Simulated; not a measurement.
The calculation used DFT PBE, scalar-relativistic, plane waves, PAW. All cells share a 420 eV cutoff and Γ-centred k meshes spaced at most about 0.3 Å⁻¹ (about 0.25 or finer for metals, 2π included). Spin is collinear.

Temperature and zero-point effects are left out.

Problem. Order these relaxed structures of MnAl2N3 by energy, lowest first, with the energy over the lowest of them.
A.
(opposed moments up to 0.3 μB)
```cif
data_structure
_symmetry_space_group_name_H-M 'P4/mmm'
_symmetry_Int_Tables_number 123
_cell_length_a 3.8000
_cell_length_b 3.8000
_cell_length_c 4.0511
_cell_angle_alpha 90.000
_cell_angle_beta 90.000
_cell_angle_gamma 90.000
_cell_volume 58.50
loop_
_atom_site_label
_atom_site_type_symbol
_atom_site_symmetry_multiplicity
_atom_site_Wyckoff_symbol
_atom_site_fract_x
_atom_site_fract_y
_atom_site_fract_z
_atom_site_occupancy
Al1 Al 2 e 0.50000 0.00000 0.50000 1
Mn1 Mn 1 a 0.00000 0.00000 0.00000 1
N1 N 2 f 0.50000 0.00000 0.00000 1
N2 N 1 d 0.50000 0.50000 0.50000 1
```

B.
(parallel moments up to 3.1 μB)
```cif
data_structure
_symmetry_space_group_name_H-M 'Cmc2_1'
_symmetry_Int_Tables_number 36
_cell_length_a 9.6487
_cell_length_b 5.5125
_cell_length_c 4.9806
_cell_angle_alpha 90.000
_cell_angle_beta 90.000
_cell_angle_gamma 90.000
_cell_volume 264.91
loop_
_atom_site_label
_atom_site_type_symbol
_atom_site_symmetry_multiplicity
_atom_site_Wyckoff_symbol
_atom_site_fract_x
_atom_site_fract_y
_atom_site_fract_z
_atom_site_occupancy
Al1 Al 8 b 0.67007 0.66113 0.49053 1
Mn1 Mn 4 a 0.00000 0.65701 0.48957 1
N1 N 8 b 0.67314 0.66424 0.87167 1
N2 N 4 a 0.00000 0.68620 0.87403 1
```

Solution. B (0 meV/atom), A (792 meV/atom). Forms: B Cmc2_1; A P4/mmm. Counting N atoms around Al and Mn (those within 1.25 times the shortest such distance or 1.15 times the sum of covalent radii): B has Mn 4, Al 4; A has Mn 4, Al 4. Origin: A, invented; B, reached from a Materials Project cell.

The magnetic state reached may not be the lowest. Cells relaxed within their symmetry can be saddle points. Some candidate types were left out of the draw beforehand, so a known form may be missing.
